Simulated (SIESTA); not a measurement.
BaZn2As2 under changes of volume

One of the cells (22.983 Å³/atom); the others are scaled copies at fixed shape and fractional positions:

```
CELL_PARAMETERS angstrom
-2.05379 2.05379 6.81097
2.05379 -2.05379 6.81097
2.05379 2.05379 -6.81097
ATOMIC_POSITIONS crystal
Ba 0.00000 0.00000 0.00000
As 0.36139 0.36139 0.00000
As 0.63861 0.63861 0.00000
Zn 0.25000 0.75000 0.50000
Zn 0.75000 0.25000 0.50000
```

The cell is a database's computed one.

```yaml
Program: SIESTA 5.4.2
Functional: LDA
Potentials_or_basis: PseudoDojo 0.4 standard (LDA files)
Basis: DZP (energy shift 0.003 Ry; two zetas on semicore shells; d shell added on Ba)
Grid_cutoff: 800 Ry
Energy_shift: 0.003 Ry
k_mesh: 7 × 7 × 7
Occupations: fermi-dirac, width 0.05 eV
Spin: no spin polarisation
```

| volume (Å³/atom) | energy over the lowest point (meV/atom) | pressure (GPa) | largest force (eV/Å) |
| --- | --- | --- | --- |
| 21.604 | 1.23 | 1.2 | 0.691 |
| 22.064 | 0.00 | -0.3 | 0.543 |
| 22.523 | 2.92 | -1.7 | 0.405 |
| 22.983 | 9.51 | -2.9 | 0.281 |
| 23.443 | ? | ? | ? |
| 23.902 | 32.09 | -4.9 | 0.059 |
| 24.362 | 47.47 | -5.8 | 0.037 |

Task: What does the run at 23.443 Å³/atom give?

Result: Energy over the lowest point 19.33 meV/atom; pressure -4.0 GPa; largest force 0.165 eV/Å.

Worked out: A Birch-Murnaghan fit of order 3 (a polynomial in V^(-2/3)) to the other rows has its minimum at 21.96 Å³/atom with B0 = V·E''(V) = 70 GPa and B' = 4.6 at fixed shape and positions, which overstates the stiffness. It gives 19.36 meV/atom at 23.443 Å³/atom, against the run's 19.33, and -dE/dV = -4.0 GPa, against -4.0.

Energies are extrapolated to zero smearing.

Caveats: this set's barium file shifts pressures by up to 1 GPa against other sets; short orbitals over semicore shells can move pressures by several GPa; the basis of atomic orbitals isn't converged, which shifts pressures, moduli and gaps.

Run times: 7 timed runs behind this (LDA single point; inputs of 5 atoms) took 2.6 to 5.6 min of wall time each (median 3 min), on one thread of AMD EPYC 7R43 (Zen 3). Launch command of the longest: `siesta BaZn2As2.fdf > BaZn2As2.out 2>&1`. The hosts were shared, so the times are rough.
